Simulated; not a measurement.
Crystal: BeCo.

```
CELL_PARAMETERS angstrom
2.60600 0.00000 0.00000
0.00000 2.60600 0.00000
0.00000 0.00000 2.60600
ATOMIC_POSITIONS crystal
Co 0.50000 0.50000 0.50000
Be 0.00000 0.00000 0.00000
```

Base run:

| Property | Result |
| --- | --- |
| Program | unnamed code |
| Functional | r2SCAN |
| Potentials or basis | all-electron LAPW, scalar-relativistic |
| Cutoff | 277 eV (chosen from the basis error) |
| Basis error allowed | 0.001 eV/atom |
| k mesh | 10 × 10 × 10 |
| Occupations | fermi-dirac, width 0.05 eV |
| Spin | collinear spin, ferromagnetic start |
| Starting moments | [2.0, 0.0] μB |

Its results: pressure -7.1 GPa; net moment 0.58 μB per cell; site moments Co +0.66; Be -0.04 μB.

Q: The run is repeated on the same cell with these changes: functional from r2SCAN to LDA. What comes out?

A: Pressure -15.6 GPa; net moment 0.40 μB per cell; site moments Co +0.42; Be -0.01 μB.

Wall-clock times with 2 atoms in the input: LDA band structure, 10 s; r2SCAN band structure, 22 s. They ran on 2 threads of Arm Neoverse V2. This isn't a like-for-like benchmark. The hosts were shared, so the times are rough. The program was a development build.
